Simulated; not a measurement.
# HfB: substituted relatives

One table from this session's results is given with a row withheld; the runs are named, their logs left out.

Program: an electronic-structure code. Level of theory: DFT PBE, scalar-relativistic, plane waves, PAW. These are calculated values, not measurements.

2 further runs of the same task are left out: 2 set aside as unsound or not needed.

## The starting structure

Symmetry: Fm-3m, No. 225, cubic system. Conventional cell: a = 4.834 Å, b = 4.834 Å, c = 4.834 Å, α = 90.00°, β = 90.00°, γ = 90.00°. Hf (site symmetry m-3m) is surrounded by 6 B at 2.42 Å. Around B (site symmetry m-3m) lie 6 Hf at 2.42 Å.

As a file:

```xyz
2
Lattice="0.0000 2.4169 2.4169 2.4169 0.0000 2.4169 2.4169 2.4169 0.0000" Properties=species:S:1:pos:R:3 pbc="T T T"
Hf    2.4169    2.4169    2.4169
B     0.0000    0.0000    0.0000
```

This cell was relaxed beforehand with the same method: volume 14.12 Å³/atom, gap on the mesh none (metal).

The first run:

Input file input.yaml:

```yaml
crystal:
  lattice:
    - [0.0, 2.6457723455, 2.6457723455]
    - [2.6457723455, 0.0, 2.6457723455]
    - [2.6457723455, 2.6457723455, 0.0]
  atoms:
    - { symbol: Zr, position: [0.5, 0.5, 0.5] }
    - { symbol: Al, position: [0.0, 0.0, 0.0] }
basis:
  ecutwfc: 420
kpoints:
  mp_grid: { grid: [6, 6, 6] }
hamiltonian:
  xc: pbe
scf:
  occupations: { method: gaussian, width: 0.1 }
output:
  forces: true
  stress: true
  eigenvalues: true
```

The run is started by

```
> dft run input.yaml --threads 1 --pin off --max-ram 1331MiB --backend cpu --events-out ev --progress --plain --runs-dir out
```

Among the steps run: Quick check of gap, pressure and forces (ZrAl); A loose first relaxation (ZrAl); Relaxing cell and atoms (ZrAl); Quick check of gap, pressure and forces (TiGa); Relaxing cell and atoms (TiGa); Probe: one point at the start (BRu); Rough relaxation on the coarse mesh (BRu); The relaxation (BRu).

One of the session's tables, all rows but one given; the rest of the session is left out.

Lengths are those of the vectors of the cell that was run:

```
           swap  volume (Å³/atom)  a (Å)  b (Å)  c (Å)  ΔH_f (eV/atom)
           none             14.12  3.418  3.418  3.418          -0.418
B → Al, Hf → Zr             21.63  3.940  3.940  3.940           0.029
B → Ga, Hf → Ti             17.86  3.696  3.696  3.696          -0.085
        Hf → Ru                 ?      ?      ?      ?               ?
```

Estimate the missing values for Hf → Ru.

As computed: volume (Å³/atom): 10.46; a (Å): 3.093; b (Å): 3.093; c (Å): 3.093; ΔH_f (eV/atom): 0.127. In the column «volume (Å³/atom)» it is the lowest.

Lengths are those of the computed cell. Formation energies count from the elements' standard states in the same functional (gases as molecules), at zero temperature and without zero-point motion.

Wall times with 2 atoms in the input, where recorded: PBE single point (3 runs), 1.4 to 1.5 s each; PBE cell relaxation (5 runs), 5 to 26 s each. They ran on one thread (processor not recorded). This isn't a like-for-like benchmark. The program was a development build.
